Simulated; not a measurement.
# SiO2 (I-42d) in the unnamed code: a series of runs

One crystal, SiO2, is run at these levels: PBE; tasks: band structure.

Everything below comes from runs of the unnamed code. Logs are shortened: lines on timing, memory, paths and dates and some standing lists are left out, and cuts for length are marked.

## 1. Starting point

It takes space group I-42d (No. 122, tetragonal). Conventional cell: a = 4.955 Å, b = 4.955 Å, c = 7.311 Å, α = 90.00°, β = 90.00°, γ = 90.00°. Around Si (site symmetry -4) lie 4 O at 1.61 Å. Around O (site symmetry 2) lie 2 Si at 1.61 Å.

The cell comes from a database or a generator and needn't be the stable form of this composition.

## 2. Band structure, PBE

The input, input.yaml:

```yaml
crystal:
  lattice:
    - [-2.4772904627, 2.4772904627, 3.6556712422]
    - [2.4772904627, -2.4772904627, 3.6556712422]
    - [2.4772904627, 2.4772904627, -3.6556712422]
  atoms:
    - { symbol: Si, position: [0.75, 0.25, 0.5] }
    - { symbol: Si, position: [0.0, 0.0, 0.0] }
    - { symbol: O, position: [0.875, 0.02821387, 0.65321387] }
    - { symbol: O, position: [0.77821387, 0.125, 0.15321387] }
    - { symbol: O, position: [0.97178613, 0.625, 0.84678613] }
    - { symbol: O, position: [0.375, 0.22178613, 0.34678613] }
hamiltonian:
  xc: pbe
  pseudopotentials: { kind: paw, source: jth }
kpoints:
  mp_grid: { grid: [8, 8, 8] }
  band_path:
    path:
      - [[0.0, 0.0, 0.0], [0.0, 0.0, 0.5], [-0.2296093669, 0.2296093669, 0.5], [-0.3648046834, 0.3648046834, 0.3648046834], [0.0, 0.0, 0.0], [0.5, 0.5, -0.5], [0.3648046834, 0.6351953166, -0.3648046834], [0.0, 0.5, 0.0], [0.25, 0.25, 0.25], [0.5, 0.5, -0.2296093669], [0.5, 0.5, -0.5]]
      - [[0.0, 0.0, 0.5], [0.25, 0.25, 0.25]]
    npoints: 14
scf:
  occupations: { method: fermi_dirac, width: 0.05 }
  n_extra_bands: 15
output:
  forces: true
  stress: true
  eigenvalues: true
  fatbands: false
  write_density: true
  write_potential: true
  elf: true
  volumetric_format: npy
```

Potentials or basis: JTH PAW.

Command:

```
$ dft run input.yaml --threads 2 --pin off --max-ram 5632MiB --backend cpu --events-out ev --progress --plain --runs-dir out
```

What it wrote:

```text
Warning: the checks of this Si dataset prove no rule for summing its radial tables, as where they were carried onto another mesh than they were made on, and Gregory's rule is taken, under which a leading mesh point left out moves its sums only by what lay on the interval it spanned. That does not make them correct, and they differ from Quantum ESPRESSO's on this file; a re-export a fraction of a mesh step off can move them. hamiltonian.pseudopotentials.radial_quadrature: simpson_from_first_knot sums it by `pw.x`'s rule; on a PAW file no value gives `pw.x`'s numbers. What more to know: hamiltonian.pseudopotentials.radial_quadrature, in the input reference
Warning: the checks of this O dataset prove no rule for summing its radial tables, as where they were carried onto another mesh than they were made on, and Gregory's rule is taken, under which a leading mesh point left out moves its sums only by what lay on the interval it spanned. That does not make them correct, and they differ from Quantum ESPRESSO's on this file; a re-export a fraction of a mesh step off can move them. hamiltonian.pseudopotentials.radial_quadrature: simpson_from_first_knot sums it by `pw.x`'s rule; on a PAW file no value gives `pw.x`'s numbers. What more to know: hamiltonian.pseudopotentials.radial_quadrature, in the input reference
Warning: RAYON_NUM_THREADS=2 ignored (pool sized by the plan → 2); use --threads N
scf.n_extra_bands = 15 over 16 filled bands (N_el = 32.0): the run solves 31 bands
Engine: dft, aarch64-unknown-linux-gnu
Pseudopotentials: kind: paw
Pseudopotential: Si, paw, valence charge 4, recommended cutoff 390 eV (normal), Si.paw
Pseudopotential: O, paw, valence charge 6, recommended cutoff 1380 eV (normal), O.paw
Functional definition: PBE
  parameter kappa = 0.804
  parameter beta = 0.06672455060314922
  exchange = pbe_x(kappa = kappa, mu = beta*pi^2/3)
  correlation = pbe_c(beta = beta)
Crystal: 6 atoms, lattice volume = 89.739 Å³
Basis set: ecut = 1380 eV, 10427 PW (Γ), exchange–correlation on 160×160×160 points (8 copies of the dense FFT grid, shifted against one another)
Bands: 31, of which v1, the nominal top of the filled ones, is band 16 counted from 1 (15 counted from 0)
Symmetry: 8 space group operations
Space group: I-42d (ITA 122), of the structure as read, at distance tolerance 4.5e-5 Å
k-points: 59 of 512 (time reversal used)
Non-local potential: Si, projectors of the file, l = 0: 2, l = 1: 2
Non-local potential: O, projectors of the file, l = 0: 2, l = 1: 2
PAW form: soft (Blöchl's): semilocal exchange-correlation on the pseudo side does not see the compensation charge
PAW one-centre angular grid: Si, 110 points (default); XC on 97 of its mesh's 825 points in the sphere
PAW one-centre angular grid: O, 110 points (default); XC on 64 Gauss nodes
Initial density: superposition of atomic densities (chi_scale 0.1, normalization cell, long waves kept (reshape's long-wave potential 0.00 eV rms))
Initial wavefunctions: pseudopotential atomic-orbital guess
Functional: x = pbe(κ = 0.804, μ = 0.2195149727645171), c = pbe(β = 0.06672455060314922)
SCF iter   1: F=—  HF=-3551.943814 eV  |F-HF|=—  |Δ(HF+E_count)|=         —  Δρ=1.25e-1  dr2=1.26e1  ethr=3.10e-3  ⟨swp⟩=9.9  Hψ=14023  notcnv=0  defer=180
preconditioner: auto → none  [insulator: Δε(μ)=7.573 eV  Ē_g=21.044 eV  σ=0.050 eV  W_gap=1.00  n_scr=14 (ndim 8)  ℏωp=22.2 eV  f_vac=0.148  D(μ)=0.00/eV (n_scr^D=0)  ε∞_Penn≈2.1]
SCF iter   2: F=—  HF=-3548.617574 eV  |F-HF|=—  |Δ(HF+E_count)|=    3.33e0  Δρ=6.55e-2  dr2=1.61e0  ethr=3.10e-3  ⟨swp⟩=4.3  Hψ=4733  notcnv=0  defer=496
SCF iter   3: F=—  HF=-3548.214525 eV  |F-HF|=—  |Δ(HF+E_count)|=   4.03e-1  Δρ=2.06e-2  dr2=1.59e-1  ethr=3.10e-3  ⟨swp⟩=2.1  Hψ=2996  notcnv=0  defer=497
SCF iter   4: F=—  HF=-3548.229426 eV  |F-HF|=—  |Δ(HF+E_count)|=   1.49e-2  Δρ=9.53e-4  dr2=4.70e-4  ethr=4.96e-4  ⟨swp⟩=2.8  Hψ=2632  notcnv=0  defer=491
SCF iter   5: F=—  HF=-3548.229830 eV  |F-HF|=—  |Δ(HF+E_count)|=   4.04e-4  Δρ=2.80e-4  dr2=4.14e-5  ethr=1.47e-6  ⟨swp⟩=4.1  Hψ=3177  notcnv=0  defer=491
SCF iter   6: F=—  HF=-3548.229702 eV  |F-HF|=—  |Δ(HF+E_count)|=   1.27e-4  Δρ=3.61e-5  dr2=6.92e-7  ethr=1.30e-7  ⟨swp⟩=2.7  Hψ=2737  notcnv=0  defer=491
SCF iter   7: F=-3548.229703 eV  HF=-3548.229703 eV  |F-HF|=5.71e-8  |Δ(HF+E_count)|=   1.32e-6  Δρ=8.44e-6  dr2=3.84e-8  ethr=3.13e-10  ⟨swp⟩=28.4  Hψ=29044  notcnv=0
SCF 1 converged in 7 iterations: F = -3548.229703 eV  dr2 = 3.84e-8
  Residual-converged pass: ⟨swp⟩=1.5  Hψ=2220  notcnv=0  max |occ|·‖R‖ = 7.1e-9 eV (tolerance 1.0e-8 eV)  dr2=3.84e-8  dr2_onsite=2.40e-9  max |Δocc| = 0.0e0
NSCF: frozen V_eff on 156 k-points
SCF converged after 7 iterations
Free energy (F): -3548.229703 eV
Harris-Foulkes:  -3548.229703 eV  (|F-HF|=5.71e-8)
Internal energy: -3548.229703 eV  (E = F + TS)
E sigma→0 (E₀):  -3548.229703 eV
Fermi energy:    3.830001 eV
--- Per-component energies (eV) ---
  E_band       = -189.036548
  E_kinetic    = 939.317983
  E_local      = -2506.063725  (includes V_loc(G=0)·N_el)
  E_nonlocal   = 265.698635
  E_hartree    = 872.234894
  E_xc         = -458.323551
  E_vxc        = -519.317425  (∫ρ·V_xc dr)
  E_paw        = -1615.086820  (= ΣΔE_a)
  E_vpaw       = -113.142005  (= ΣTr[D̂ρ^β])
  E_aug_tail   = -0.000035  (compensation charges beyond the density's cutoff)
  E_ewald      = -1046.007085
  E_smearing   = -0.000000  (= −TS)
  E_closure    = 0.000000  (closes the sum)
  Σ components = -3548.229703   (vs F -3548.229703, Δ=0.00e0)
--- Forces (eV/Å), atoms counted from 1 ---
  atom   1  Si     0.00000000     0.00000000     0.00000000
  atom   2  Si     0.00000000    -0.00000000     0.00000000
  atom   3  O     -0.13542935     0.00000000     0.00000000
  atom   4  O     -0.00000000    -0.13542935    -0.00000000
  atom   5  O     -0.00000000     0.13542935     0.00000000
  atom   6  O      0.13542935    -0.00000000    -0.00000000
  max |Σ_I F_I| component: 2.78e-17 eV/Å
--- Stress (GPa, compression-positive) ---
        2.882936       0.000000      -0.000000
        0.000000       2.882936       0.000000
        0.000000       0.000000       2.850853
  P = ⅓ Tr σ = 2.8722 GPa (28.722 kbar)
--- Band table (eV; the first three rows and the last of 59) ---
  k-point 0: bands = ["-18.4354", "-16.3516", "-16.3516", "-16.2927", "-8.4598", "-4.7343", "-4.7343", "-4.4675", "-1.7348", "-1.3080", "-0.7992", "-0.7992", "-0.7462", "0.0914", "0.7830", "0.7830", "6.7011", "9.6552", "11.4594", "11.4594", "11.4693", "12.8178", "12.8178", "13.8559", "14.5235", "14.7311", "15.8918", "15.8918", "16.1285", "16.6509", "18.0350"]
  k-point 1: bands = ["-18.3717", "-16.4566", "-16.3554", "-16.3005", "-8.2967", "-4.8744", "-4.6560", "-4.3830", "-1.7773", "-1.2550", "-0.9900", "-0.8097", "-0.8045", "0.1223", "0.7359", "0.7380", "7.0349", "9.8543", "10.8826", "11.3297", "12.0870", "12.5471", "12.7795", "13.6282", "14.4527", "14.5625", "16.0003", "16.1544", "16.6837", "16.8219", "18.2528"]
  k-point 2: bands = ["-18.1860", "-16.7373", "-16.3638", "-16.3214", "-7.8463", "-5.2316", "-4.4492", "-4.2224", "-1.8898", "-1.3628", "-1.1498", "-0.9878", "-0.7796", "0.1445", "0.6150", "0.6304", "7.8996", "10.3061", "10.5627", "11.1026", "12.2976", "12.4407", "12.8311", "12.8432", "14.0181", "14.6573", "15.9356", "16.3302", "17.2132", "17.7632", "18.3576"]
  k-point 58: bands = ["-17.5146", "-17.5146", "-16.3850", "-16.3850", "-6.2959", "-6.2959", "-4.1533", "-4.1533", "-1.6976", "-1.6976", "-1.2955", "-1.2955", "-0.6789", "-0.6789", "0.4681", "0.4681", "9.7177", "9.7177", "11.0858", "11.0858", "12.4987", "12.4987", "13.6121", "13.6121", "14.5738", "14.5738", "15.0614", "15.0614", "17.4778", "17.4778", "18.8594"]
```

It took 1.9 min on 2 threads of Arm Neoverse V2, shared host; peak memory 1.9 GiB.

Results:

```yaml
Free_energy: -3548.2297 eV
Pressure: 2.9 GPa
Largest_force: 0.135 eV/Å
Band_gap_on_the_k_mesh: 5.92 eV, direct
Band_gap_along_the_path: 5.92 eV, direct
```

Forces in eV/Å, atoms in the order of the input:
```
Si   0.000  0.000  0.000
Si   0.000  0.000  0.000
O   -0.135  0.000  0.000
O    0.000 -0.135  0.000
O    0.000  0.135  0.000
O    0.135  0.000  0.000
```

Levels at the corners of the path, in eV from the valence-band top:
```
point  band 14  band 15  band 16  band 17  band 18  band 19
    Γ    -0.69     0.00     0.00     5.92     8.87    10.68
    X    -0.97    -0.33    -0.33     9.15     9.15    10.27
    Y    -1.07    -0.46    -0.46     9.54     9.54     9.66
    S    -1.12    -0.63    -0.26     9.14     9.42     9.42
    Γ    -0.69     0.00     0.00     5.92     8.87    10.68
    Z    -1.46    -0.31    -0.31     8.93     8.93    10.30
   S1    -1.12    -0.63    -0.26     9.14     9.42     9.42
    N    -0.78    -0.48    -0.14     8.22     9.00     9.78
    P    -1.00    -0.44    -0.44     9.48     9.48     9.61
   Y1    -1.07    -0.46    -0.46     9.54     9.54     9.66
    Z    -1.46    -0.31    -0.31     8.93     8.93    10.30
    X    -0.97    -0.33    -0.33     9.15     9.15    10.27
    P    -1.00    -0.44    -0.44     9.48     9.48     9.61
```

## 3. Band structure, PBE

input.yaml, as its differences from that of step 2:

```diff
@@ -14,3 +14,3 @@
   xc: pbe
-  pseudopotentials: { kind: paw, source: jth }
+  pseudopotentials: { kind: nc, source: spms }
 kpoints:
@@ -30,5 +30 @@
   fatbands: false
-  write_density: true
-  write_potential: true
-  elf: true
-  volumetric_format: npy
```

Potentials or basis: SPMS NC.

Command:

```
$ dft run input.yaml --threads 2 --pin off --max-ram 5632MiB --backend cpu --events-out ev --progress --plain --runs-dir out
```

Run time: 60 s. Hardware: 2 threads of Arm Neoverse V2, shared host; peak memory 1 GiB.

It converged, with:

```
Free energy             : -2037.6550 eV
Pressure                : 4.0 GPa
Largest force           : 0.232 eV/Å
Band gap on the k mesh  : 5.96 eV, direct
Band gap along the path : 5.96 eV, direct
```

Forces on the atoms (eV/Å):
```
Si   0.000  0.000  0.000
Si   0.000  0.000  0.000
O   -0.232  0.000  0.000
O    0.000 -0.232  0.000
O    0.000  0.232  0.000
O    0.232  0.000  0.000
```

Stress tensor (GPa, compression positive):
```
4.04 0.00 0.00
0.00 4.04 0.00
0.00 0.00 3.94
```

Levels at the corners of the path, in eV from the valence-band top:
```csv
point,band 12,band 13,band 14,band 15,band 16,band 17,band 18,band 19,band 20,band 21
Γ,-1.61,-1.55,-0.69,0.00,0.00,5.96,8.87,10.68,10.68,10.74
X,-2.07,-0.97,-0.97,-0.34,-0.34,9.17,9.17,10.27,10.27,11.19
Y,-1.91,-1.08,-1.08,-0.46,-0.46,9.56,9.56,9.67,9.67,10.94
S,-1.55,-1.42,-1.12,-0.64,-0.26,9.16,9.42,9.42,10.18,11.08
Γ,-1.61,-1.55,-0.69,0.00,0.00,5.96,8.87,10.68,10.68,10.74
Z,-2.08,-1.47,-1.47,-0.32,-0.32,8.94,8.94,10.30,10.30,11.72
S1,-1.55,-1.42,-1.12,-0.64,-0.26,9.16,9.42,9.42,10.18,11.08
N,-1.62,-1.49,-0.79,-0.49,-0.14,8.27,9.00,9.77,10.27,10.86
P,-1.83,-1.01,-1.01,-0.44,-0.44,9.51,9.51,9.61,9.61,11.35
Y1,-1.91,-1.08,-1.08,-0.46,-0.46,9.56,9.56,9.67,9.67,10.94
Z,-2.08,-1.47,-1.47,-0.32,-0.32,8.94,8.94,10.30,10.30,11.72
X,-2.07,-0.97,-0.97,-0.34,-0.34,9.17,9.17,10.27,10.27,11.19
P,-1.83,-1.01,-1.01,-0.44,-0.44,9.51,9.51,9.61,9.61,11.35
```

Caveat: the pressure holds a Pulay correction of +0.3 GPa for the finite cutoff. PBE gaps usually lie below the measured ones, often by a third to a half.

## 4. Band structure, PBE

input.yaml, as its differences from that of step 3:

```diff
@@ -14,3 +14,3 @@
   xc: pbe
-  pseudopotentials: { kind: nc, source: spms }
+  pseudopotentials: { kind: nc, accuracy: standard }
 kpoints:
@@ -29,2 +29,2 @@
   eigenvalues: true
-  fatbands: false
+  fatbands: true
```

Potentials or basis: PseudoDojo standard (PBE files).

Command:

```
$ dft run input.yaml --threads 2 --pin off --max-ram 5632MiB --backend cpu --events-out ev --progress --plain --runs-dir out
```

It took 1.8 min on 2 threads of Arm Neoverse V2, shared host; peak memory 1.1 GiB.

Results (log left out):

```
Free energy             : -2038.3533 eV
Pressure                : 4.0 GPa
Largest force           : 0.229 eV/Å
Band gap on the k mesh  : 5.96 eV, direct
Band gap along the path : 5.96 eV, direct
```

Forces in eV/Å, atoms in the order of the input:
```
Si   0.000  0.000  0.000
Si   0.000  0.000  0.000
O   -0.229  0.000  0.000
O    0.000 -0.229  0.000
O    0.000  0.229  0.000
O    0.229  0.000  0.000
```

Stress tensor (GPa, compression positive):
```
4.00 0.00 0.00
0.00 4.00 0.00
0.00 0.00 3.91
```

Levels at the corners of the path, in eV from the valence-band top:
| point | band 14 | band 15 | band 16 | band 17 | band 18 | band 19 |
| --- | --- | --- | --- | --- | --- | --- |
| Γ | -0.69 | 0.00 | 0.00 | 5.96 | 8.87 | 10.68 |
| X | -0.97 | -0.34 | -0.34 | 9.17 | 9.17 | 10.27 |
| Y | -1.08 | -0.46 | -0.46 | 9.56 | 9.56 | 9.67 |
| S | -1.12 | -0.64 | -0.26 | 9.16 | 9.42 | 9.42 |
| Γ | -0.69 | 0.00 | 0.00 | 5.96 | 8.87 | 10.68 |
| Z | -1.47 | -0.32 | -0.32 | 8.94 | 8.94 | 10.30 |
| S1 | -1.12 | -0.64 | -0.26 | 9.16 | 9.42 | 9.42 |
| N | -0.79 | -0.49 | -0.14 | 8.27 | 9.00 | 9.77 |
| P | -1.01 | -0.44 | -0.44 | 9.51 | 9.51 | 9.61 |
| Y1 | -1.08 | -0.46 | -0.46 | 9.56 | 9.56 | 9.67 |
| Z | -1.47 | -0.32 | -0.32 | 8.94 | 8.94 | 10.30 |
| X | -0.97 | -0.34 | -0.34 | 9.17 | 9.17 | 10.27 |
| P | -1.01 | -0.44 | -0.44 | 9.51 | 9.51 | 9.61 |

## 5. Overview

| potentials or basis | cutoff (eV) | gap on the mesh (eV) | pressure (GPa) | largest force (eV/Å) |
| --- | --- | --- | --- | --- |
| JTH PAW | 1380 | 5.92 | 2.9 | 0.14 |
| SPMS NC | 1034 | 5.96 | 4.0 | 0.23 |
| PseudoDojo standard (PBE files) | 1143 | 5.96 | 4.0 | 0.23 |

Alike in all rows: task band structure; level PBE; no spin polarisation; cell as given; k mesh 8 × 8 × 8; smearing fermi-dirac 0.05 eV.

Absolute energies hang on the potentials; compare differences alone.
